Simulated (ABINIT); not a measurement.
Input of an ABINIT 10.8.3 (patched build) run:

The input run.abi:

```
pp_dirpath "./"
pseudos "Ba.GGA_PBE-JTH.xml, Zn.GGA_PBE-JTH.xml"

acell 7.7072732082 7.7072732082 7.7072732082
rprim
     1.0000000000     0.0000000000     0.0000000000
     0.0000000000     1.0000000000     0.0000000000
     0.0000000000     0.0000000000     1.0000000000
ntypat 2
znucl 56 30
natom 2
typat 1 2
xred
    -0.0079940000    -0.0007450000     0.0033550000
     0.4981730000     0.5018610000     0.4846980000
chkprim 0
chksymtnons 0
tolsym 1.0e-6

ecut 22.0
pawecutdg 44.0

kptopt 1
ngkpt 7 7 7
nshiftk 1
shiftk 0.0 0.0 0.0

ixc 11

nband 15
occopt 3
tsmear 0.05 eV

nstep 100
tolvrs 1.0e-9

iomode 3
prtwf 0
prteig 0
prtebands 0
prtden 1
prtvha 1
prtvclmb 1
prtpot 1
```

Potentials or basis: JTH PAW PBE v2.0.

Command:

```sh
$ abinit run.abi > log 2>&1
```

Question: What does it give for the band gap on the k mesh?

Answer: None (metal or under the smearing width).

Question: Estimate the largest force.

Answer: 0.132 eV/Å.

Question: Predict the pressure.

Answer: 0.6 GPa.

Forces on the atoms (eV/Å):
```
Ba   0.040  0.018 -0.124
Zn  -0.040 -0.018  0.124
```

Caveat: this set's barium file shifts pressures by 1.5 GPa and gaps by 0.1 eV against other sets. The run has no spin-orbit coupling, so splittings on Ba are missing.

Time and hardware: the PBE single point behind this (2 atoms in its input) needed 5.2 min (wall time) on one thread of Intel Xeon Platinum 8259CL (Skylake/Cascade Lake). The host was shared with other jobs, which can slow a run.
